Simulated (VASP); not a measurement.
ZnCu2GeTe4:

```xyz
8
Lattice="-3.0466 3.0466 6.0336 3.0466 -3.0466 6.0336 3.0466 3.0466 -6.0336" Properties=species:S:1:pos:R:3 pbc="T T T"
Te    1.5157    1.5157    7.6413
Te    1.5157   -1.5157    4.4259
Te   -1.5157    1.5157    4.4259
Te    1.5310    1.5310    1.6077
Ge    0.0000    0.0000    6.0336
Zn    0.0000    0.0000    0.0000
Cu    3.0466    0.0000    3.0168
Cu    0.0000    3.0466    3.0168
```

The cell comes from a database or a generator and needn't be the stable form of this composition.

Base run:

- Program: VASP 6.6.1
- Functional: PBE
- Potentials or basis: VASP PAW PBE potentials, release 64 (Te, Ge_d, Zn, Cu)
- Cutoff: 520 eV
- k mesh: 6 × 6 × 6
- Occupations: gaussian, width 0.011 eV
- Spin: no spin polarisation

Its results: pressure 0.2 GPa; largest force 0.014 eV/Å.

The run is repeated on the same cell with these changes: functional from PBE to revPBE; occupations from gaussian, width 0.011 eV to fermi-dirac, width 0.05 eV. What comes out?

Pressure 1.5 GPa; largest force 0.031 eV/Å.

Caveats: the PAW data sets were made with another functional, which shifts forces and pressure a little (some runs).

Wall-clock times with 8 atoms in the input: PBE single point, 5.4 min; revPBE band structure, 17 min. They ran on one MPI rank of AMD EPYC 9R45 (Zen 5). Launch command: `mpirun -np 1 vasp_std > vasp.out`. The times give a sense of scale, and aren't a controlled comparison. The hosts were shared, so the times are rough.
